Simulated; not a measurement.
## Structure relaxation of Ca5Au2

The calculation used DFT PBE, scalar-relativistic, plane waves, PAW. Cutoff 420 eV, Γ-centred k mesh, Gaussian smearing, no spin polarisation in the final step.

The start is a database structure of Ca5Au2, space group C2/c (No. 15).

```xyz
14
Lattice="8.4285 -3.4045 0.0000 8.4285 3.4045 0.0000 -0.9789 0.0000 7.6839" Properties=species:S:1:pos:R:3 pbc="T T T"
Ca    8.1838    0.5944    1.9210
Ca    7.6943   -0.5944    5.7629
Ca   11.8100    0.5365    2.4350
Ca    4.5576    0.5365    1.4069
Ca    4.0681   -0.5365    5.2489
Ca   11.3205   -0.5365    6.2770
Ca    9.5640   -2.6596    3.2342
Ca    6.8036   -2.6596    0.6078
Ca    6.3142    2.6596    4.4497
Ca    9.0745    2.6596    7.0761
Au   10.1932   -1.3958    0.6101
Au    6.1743   -1.3958    3.2318
Au    5.6849    1.3958    7.0738
Au    9.7038    1.3958    4.4521
```

Steps on the 6×6×6 mesh (14 atoms). 4 of 5 steps are shown, and the free energy counts from the last. Trial steps that were taken back and renewals of the plane-wave basis can be among the rows.

| step | ΔF (meV/atom) | V (Å³/atom) | P (GPa) | largest force component (eV/Å) |
| --- | --- | --- | --- | --- |
| 1 | 2.0 | 31.50 | 0.53 | 0.139 |
| 2 | 0.3 | 32.14 | -0.07 | 0.058 |
| 3 | 0.1 | 32.07 | -0.01 | 0.011 |
| 5 | 0.0 | 32.06 | 0.01 | 0.003 |

A final relaxation ran on a 6×6×6 mesh. The relaxed crystal, C2/c (No. 15):

Space group C2/c (No. 15). a = 16.870 Å, b = 6.895 Å, c = 7.787 Å, α = 90.00°, β = 97.73°, γ = 90.00°
```tsv
atom	site	symmetry	x	y	z
Ca	4e	2	0.0000	0.5778	0.2500
Ca	8f	1	0.2183	0.5804	0.3160
Ca	8f	1	0.0911	0.1074	0.4212
Au	8f	1	0.1106	0.2928	0.0814
```

| Item | Value |
| --- | --- |
| Volume per atom | 32.06 Å³ |
| Density | 4.40 g/cm³ |
| Energy over the elements | -0.56 eV/atom |
| Gap on the 6×6×6 mesh | 0 eV (a metal) |

Energies over the elements count from the elements' standard structures at the same level, with no empirical corrections.

The final run used a 6×6×6 mesh on its 14-atom cell and 0.10 eV smearing. The k mesh leaves about 4 meV/atom of noise in metals. Spin–orbit coupling is left out.

Symmetry constrained the relaxation, so the result can be a saddle point.

Cost: 2 runs of about 17 core-minutes in all, on Intel Xeon Platinum 8375C (Ice Lake) (shared hosts).